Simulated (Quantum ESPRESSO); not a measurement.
SrNbO3:

```
Nb Sr O
1.0
     4.06969    0.00000    0.00000
     0.00000    4.06969    0.00000
     0.00000    0.00000    4.06969
Nb Sr O
1 1 3
Direct
  0.00000 0.00000 0.00000
  0.50000 0.50000 0.50000
  0.50000 0.00000 0.00000
  0.00000 0.00000 0.50000
  0.00000 0.50000 0.00000
```

The cell comes from a database or a generator and needn't be the stable form of this composition.

Program: Quantum ESPRESSO 7.5. Alike in all runs: task band structure; no spin polarisation; cell as given; smearing fermi-dirac 0.05 eV.

Q: Order these runs on this cell by their pressure, lowest first.
A. level PBEsol; potentials or basis GBRV 1.5 PBEsol; k mesh 7 × 7 × 7; cutoff (eV) 612; SCF threshold 1e-09 Ry
B. level r2SCAN; potentials or basis SG15 PBE 1.2; k mesh 5 × 5 × 5; cutoff (eV) 1197; symmetry off; SCF threshold 1e-08 Ry
C. level LDA; potentials or basis GBRV 1.5 LDA; k mesh 7 × 7 × 7; cutoff (eV) 612; SCF threshold 1e-09 Ry; form of the LDA correlation PZ81

A: C (-11.1 GPa), A (-6.8 GPa), B (-4.4 GPa).

Caveats: an odd number of electrons without spin polarisation forces a metal; a magnetic or distorted state may lie lower; the potentials were made for another functional, which shifts forces and pressure (some runs).

Wall time of the runs with 5 atoms in the input: LDA band structure, 59 s on 2 MPI ranks of Arm Neoverse V2; PBEsol band structure, 64 s on 2 MPI ranks of Arm Neoverse V2; r2SCAN band structure, 5.2 min on 4 MPI ranks of AMD EPYC 7R43 (Zen 3). The times give a sense of scale, and aren't a controlled comparison. The hosts were shared, so the times are rough.
